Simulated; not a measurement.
# SnS2: a single-point run

The task is a single-point run on SnS2. The structure is shown as the input types it.

Computed with an electronic-structure code (density functional or hybrid calculation with the settings of its input, plane waves (as first typed), unless a step's input says otherwise).

3 further runs of the same task are left out: 3 that didn't finish.

### 1 Starting point

Symmetry: P-3m1, No. 164, trigonal system. Conventional cell: a = 3.661 Å, b = 3.661 Å, c = 5.962 Å, α = 90.00°, β = 90.00°, γ = 120.00°. Sn (site symmetry -3m) is surrounded by 6 S at 2.57 Å. S (site symmetry 3m) is surrounded by 3 Sn at 2.57 Å.

Coordinates:

```cif
data_structure
_symmetry_space_group_name_H-M 'P-3m1'
_symmetry_Int_Tables_number 164
_cell_length_a 3.6608
_cell_length_b 3.6608
_cell_length_c 5.9618
_cell_angle_alpha 90.000
_cell_angle_beta 90.000
_cell_angle_gamma 120.000
_cell_volume 69.19
loop_
_atom_site_label
_atom_site_type_symbol
_atom_site_symmetry_multiplicity
_atom_site_Wyckoff_symbol
_atom_site_fract_x
_atom_site_fract_y
_atom_site_fract_z
_atom_site_occupancy
Sn1 Sn 1 a 0.00000 0.00000 0.00000 1
S1 S 2 d 0.33333 0.66667 0.24559 1
```

### 2 The run

Input file input.yaml:

```yaml
crystal:
  lattice:
    - [3.6607574677, 0.0, 0.0]
    - [-1.8303787338, 3.1703089641, 0.0]
    - [0.0, 0.0, 5.9618049167]
  atoms:
    - { symbol: Sn, position: [0.0, 0.0, 0.0] }
    - { symbol: S, position: [0.3333333333, 0.6666666667, 0.2455903392] }
    - { symbol: S, position: [0.6666666667, 0.3333333333, 0.7544096608] }
kpoints:
  mp_grid: { grid: [6, 6, 4] }
hamiltonian:
  xc: pbe
scf:
  occupations: { method: fixed }
  n_extra_bands: 4
  max_iter: 69
output:
  forces: true
  stress: true
  eigenvalues: true
basis:
  ecutrho_ratio: 1
```

Run with:

```sh
$ dft run input.yaml --threads 4 --pin off --max-ram 3686MiB --backend cpu --events-out ev --progress --plain --runs-dir out
```

Q: Will this input give a usable result? If not, why, and what should change?

The program finished normally, with warnings (cutoff below recommended). Its log warns: «basis.ecutrho_ratio = 1 (ecutrho = 420 eV) is below the records' recommended 1680 eV»

In the input, basis.ecutrho_ratio is 1. The grid or cutoff for the density and potential is too coarse for the wavefunction basis: a density holds Fourier components up to twice the waves' wavevector.

Run again and compare: delete basis.ecutrho_ratio (the default then holds).

Of two timed runs behind this (inputs of 3 atoms), the shorter took 3.1 s of wall time and the longer 4.4 s, on 4 threads (processor not recorded). Of these: PBE single point, 4.4 s. The program was a development build.
